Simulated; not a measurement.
CaC2 (Immm) from a database structure (r2SCAN geometry), in the program:

```cif
data_structure
_symmetry_space_group_name_H-M 'Immm'
_symmetry_Int_Tables_number 71
_cell_length_a 3.7787
_cell_length_b 4.8707
_cell_length_c 5.3299
_cell_angle_alpha 90.000
_cell_angle_beta 90.000
_cell_angle_gamma 90.000
_cell_volume 98.10
loop_
_atom_site_label
_atom_site_type_symbol
_atom_site_symmetry_multiplicity
_atom_site_Wyckoff_symbol
_atom_site_fract_x
_atom_site_fract_y
_atom_site_fract_z
_atom_site_occupancy
Ca1 Ca 2 a 0.00000 0.00000 0.00000 1
C1 C 4 h 0.00000 0.87182 0.50000 1
```

G0W0@r2SCAN with 184 empty bands, a screening cutoff of 140 eV and a 4×4×4 mesh (PAW, contour deformation) gives 4.801 eV over the mesh points, from an r2SCAN gap of 2.765 eV; it sums over 193 bands with 175 plane waves in the screening and a wave cutoff of 500 eV. No extrapolation in bands, cutoff or mesh was made for G0W0. Spin-unpolarised throughout; all numbers are computed.

Question: Estimate the gap with frequency model Godby-Needs pole.

Answer: 4.814 eV (+0.013 eV), from a Kohn-Sham gap of 2.765 eV.

Question: Estimate the gap with starting point LDA.

Answer: 4.422 eV (-0.379 eV), from a Kohn-Sham gap of 2.249 eV.

Question: Estimate the gap with potentials of the kind norm-conserving.

Answer: 4.773 eV (-0.028 eV), from a Kohn-Sham gap of 2.787 eV.

Question: Estimate the gap with starting point HSE06.

Answer: 5.187 eV (+0.386 eV), from a Kohn-Sham gap of 3.783 eV.

Run times: 5 timed runs behind this (inputs of 3 atoms) took 45 s to 1.8 min of wall time each (median 56 s), on 2 threads of AMD EPYC 7B13 (Zen 3). Launch command: `dft run input.yaml --threads 2 --pin off --max-ram 3686MiB --backend cpu --events-out ev --progress --plain --runs-dir out`. The hosts were shared, and the program was a development build.
